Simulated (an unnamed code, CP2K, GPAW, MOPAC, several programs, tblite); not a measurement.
**Many methods on one cell: K2PtC2 (P-3m1)**

A 5-atom cell of K2PtC2 (P-3m1) from a materials database, relaxed with r2SCAN in the unnamed code, was computed with several methods. Space group P-3m1 (No. 164), trigonal; conventional cell a = 5.122 Å, c = 5.215 Å, 23.70 Å³ an atom. K has 6 C at 3.00–3.46 Å; Pt has 2 C at 1.98 Å; C has 1 C at 1.26 Å and 1 Pt at 1.98 Å and 6 K at 3.00–3.46 Å. The values are computed, spin-unpolarised, and not measurements.

```xyz
5
Lattice="5.1219 0.0000 0.0000 -2.5610 4.4357 0.0000 0.0000 0.0000 5.2154" Properties=species:S:1:pos:R:3 pbc="T T T"
K     0.0000    2.9571    4.0550
K     2.5610    1.4786    1.1604
Pt    0.0000    0.0000    2.6077
C     0.0000    0.0000    4.5836
C     0.0000    0.0000    0.6318
```

Gaps and times are for a single point on this cell; volume and bulk modulus come from each method's own relaxation or energy curve at fixed shape, which is too stiff where a cell has free coordinates or axes. Times are rough, from shared hosts (Arm Neoverse V1), and each method has its own mesh and cell size. A dagger marks a closed or tiny gap in a crystal that DFT finds insulating: a failure of the method or a wrong SCF state. A double dagger marks a value from a curve with shape and coordinates held. GFN1-xTB (tblite) and PM7 (MOPAC): levels, charges or heat of formation failed a check of plausibility, so no values are given. PM6 (MOPAC), PM7 (MOPAC), GFN1-xTB (tblite), GFN2-xTB (tblite) treat a cluster of cells at its zone centre, which samples few k points: where these miss a band edge, the gap comes out too large for that reason alone. Gaps from k meshes are read at a limited set of points (mesh, symmetry points, PBE's band edges), so each method's own least gap may be somewhat smaller. xTB and the PM methods were fitted mostly to molecules, and can miss a solid's gap by electronvolts. Minimal bases can be far off for gaps. GLLB-SC's gap includes the derivative discontinuity. d marks a direct gap, i an indirect one (no mark: not told apart), a dash a value that wasn't computed or didn't pass its checks.

```csv
method,kind,gap (eV),own volume (Å³/atom),bulk modulus (GPa),atoms computed,processor time
light PBE (260 eV and a coarse mesh),light plane-wave,0.88 i,–,–,5,1.4 s
GFN1-xTB (tblite),tight binding,–,–,–,40,–
PM7 (MOPAC),semi-empirical,–,–,–,40,–
GFN2-xTB (tblite),tight binding,0.00†,21.89‡,74‡,40,–
PM6 (MOPAC),semi-empirical,5.52,–,–,40,–
PBE,semilocal,0.99 i,24.52,59‡,5,6.9 s
r2SCAN,semilocal,1.11 i,23.70,65‡,5,19 s
PBE/SZV (CP2K),small basis,1.20 i,24.76‡,66‡,5,–
PBE/DZVP (CP2K),small basis,0.98 i,24.21‡,60‡,5,–
GLLB-SC (GPAW),model potential,2.54,–,–,5,–
```

Against r2SCAN (1.11 eV) and with closed or daggered gaps left aside, the nearest gap at the points sampled is that of PBE/SZV (CP2K) (+0.09 eV) and the farthest that of PM6 (MOPAC) (+4.41 eV). r2SCAN is only a yardstick of convenience: semilocal gaps usually lie below measured ones, which GLLB-SC and hybrids aim to mend.

Volumes against r2SCAN's: PBE +3.5 %.

No spin-orbit coupling is included; it can move band edges with weight on the heavy atoms by tenths of an eV.
